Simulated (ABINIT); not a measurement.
Crystal: Ag2S.

```xyz
3
Lattice="0.0000 3.1240 3.1240 3.1240 0.0000 3.1240 3.1240 3.1240 0.0000" Properties=species:S:1:pos:R:3 pbc="T T T"
Ag    1.5620    1.5620    1.5620
Ag    4.6860    4.6860    4.6860
S     0.0000    0.0000    0.0000
```

The cell is a database's computed one.

Base run:

- Program: ABINIT 10.8.3 (patched build)
- Functional: RPBE
- Potentials or basis: JTH PAW PBE v2.0
- Cutoff: 544 eV
- k mesh: 7 × 7 × 7
- Occupations: fermi-dirac, width 0.05 eV
- Spin: no spin polarisation

Its results: band gap on the k mesh none (metal or under the smearing width); pressure 2.7 GPa.

**Question.** After a change of settings the same cell gave: band gap on the k mesh none (metal or under the smearing width); pressure 5.0 GPa. Which change was it?
A. functional from RPBE to revPBE
B. functional from RPBE to BLYP
C. functional from RPBE to PBEsol; k mesh from 7 × 7 × 7 to 6 × 6 × 6
D. functional from RPBE to AM05

**Answer.** B.

Caveats: the PAW data sets were made with another functional, which shifts forces and pressure a little.

Runs at the PBE level aren't shown here.

Run times: 9 timed runs behind this (inputs of 3 atoms) took 12 s to 2.1 min of wall time each (median 95 s), on one thread of Arm Neoverse V1 or Arm Neoverse V2. Of these: PBEsol single point (3 runs), 12 to 42 s each; BLYP band structure, 2.1 min. Each time covers all that its run computed. The hosts were shared with other jobs.
